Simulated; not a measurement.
## YbAs: a sweep of one setting

```
CELL_PARAMETERS angstrom
0.00000 2.98510 2.98510
2.98510 0.00000 2.98510
2.98510 2.98510 0.00000
ATOMIC_POSITIONS crystal
Yb 0.50000 0.50000 0.50000
As 0.00000 0.00000 0.00000
```

Atoms are numbered in the order listed.

Structure from Materials Project entry mp-600 (possibly hypothetical), not relaxed further.

Where the f shell is localised, expect the real compound to differ from this run without U.

Spin–orbit coupling is left out, though it moves levels of the heavy atoms by tenths of an eV or more.

Theory: DFT, r2SCAN, all-electron LAPW, scalar-relativistic.

Settings: a Γ-centred 11×11×11 k mesh, Fermi–Dirac smearing of 0.05 eV, basis error target 1 meV/atom, no spin polarisation. One setting is then changed at a time.

| filling | energy at zero smearing less the base's (meV/atom) | P (GPa) | cutoff chosen (eV) |
| --- | --- | --- | --- |
| Fermi–Dirac 0.05 eV (base) | 0.0 | -5.26 | 242 |
| tetrahedron | -1.3 | – | 242 |
| cold 0.15 eV | 2.5 | -5.54 | 242 |
| Fermi–Dirac 0.15 eV | -4.4 | -5.00 | 242 |
| Fermi–Dirac 0.28 eV | -44.4 | -4.71 | 242 |
| Methfessel–Paxton 0.2 eV | 3.3 | -5.44 | 242 |

Timing: 6 timed runs behind this (inputs of 2 atoms) needed 15 to 41 s of wall time each (median 18 s), on one thread of AMD EPYC 9R45 (Zen 5), where recorded. Some hosts were shared, and the program was a development build.
